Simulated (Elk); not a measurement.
**DyZn: Fourier components of the all-electron density**

```yaml
crystal:
  lattice:
    - [3.56800, 0.00000, 0.00000]
    - [0.00000, 3.56800, 0.00000]
    - [0.00000, 0.00000, 3.54500]
  atoms:
    - { symbol: Dy, position: [0.00000, 0.00000, 0.00000] }
    - { symbol: Zn, position: [0.50000, 0.50000, 0.50000] }
```

Atom numbers follow the list: Dy1, Zn2.

The geometry is COD entry 1524958, unchecked; take it as a test cell.

Semilocal functionals without a Hubbard term describe localised f shells poorly; where the shell is localised, the real material differs.

Runs of this kind can end on a higher state of the open shell or of the magnetic order, so this needn't be the ground state of the method.

Spin–orbit coupling is left out, though it moves levels of the heavy atoms by tenths of an eV or more.

Theory: DFT, PBE, all-electron APW+lo, Dirac cores, scalar-relativistic bands (Elk 11.2.3 with local patches).

Numerical set-up: a Γ-centred 9×9×9 k mesh, Fermi–Dirac smearing of 0.0816 eV, R·Kmax = 8 on the mean sphere radius, lmax = 10, spin-polarised from start moments Dy1 up, ending with a cell moment of 4.68 μB; no run of a second program bears this one out, and levels, gaps and moments can depend on Elk's basis and start.

|F| is in electrons for the cell listed above (2 atoms), for atoms at rest (no thermal factor, no anomalous dispersion); h k l refer to that cell's reciprocal vectors, one member of each set of equal d and |F|.

Question: List the first reflections with d and |F|.

Answer: 
| h k l | count | d (Å) | sin θ/λ (1/Å) | F modulus (e) |
| --- | --- | --- | --- | --- |
| 1 0 0 | 4 | 3.5680 | 0.140 | 32.42 |
| 0 0 1 | 2 | 3.5450 | 0.141 | 32.39 |
| 1 -1 0 | 4 | 2.5230 | 0.198 | 79.02 |
| 1 0 1 | 8 | 2.5148 | 0.199 | 78.96 |
| 1 1 1 | 8 | 2.0555 | 0.243 | 29.39 |
| 2 0 0 | 4 | 1.7840 | 0.280 | 70.48 |
| 0 0 2 | 2 | 1.7725 | 0.282 | 70.31 |
| 1 -2 0 | 8 | 1.5957 | 0.313 | 27.05 |
| 0 2 1 | 8 | 1.5936 | 0.314 | 27.06 |
| 1 0 2 | 8 | 1.5874 | 0.315 | 27.01 |
| 1 2 1 | 16 | 1.4551 | 0.344 | 64.39 |
| 1 -1 2 | 8 | 1.4503 | 0.345 | 64.28 |
| 2 2 0 | 4 | 1.2615 | 0.396 | 59.66 |
| 0 2 2 | 8 | 1.2574 | 0.398 | 59.59 |
| 3 0 0 | 4 | 1.1893 | 0.420 | 24.12 |
| 2 -2 1 | 8 | 1.1885 | 0.421 | 24.16 |
| 1 2 2 | 16 | 1.1859 | 0.422 | 24.16 |
| 0 0 3 | 2 | 1.1817 | 0.423 | 24.08 |
| 1 3 0 | 8 | 1.1283 | 0.443 | 55.79 |
| 0 3 -1 | 8 | 1.1276 | 0.443 | 55.80 |

Question: What is F(000)?

Answer: The number of electrons in the cell, 96.

The Elk run behind this (2 atoms in its input) took 14 min of wall time on one thread of Intel Xeon Platinum 8488C (Sapphire Rapids). Command: `OMP_NUM_THREADS=1 elk`. The host was shared, so the time is rough.
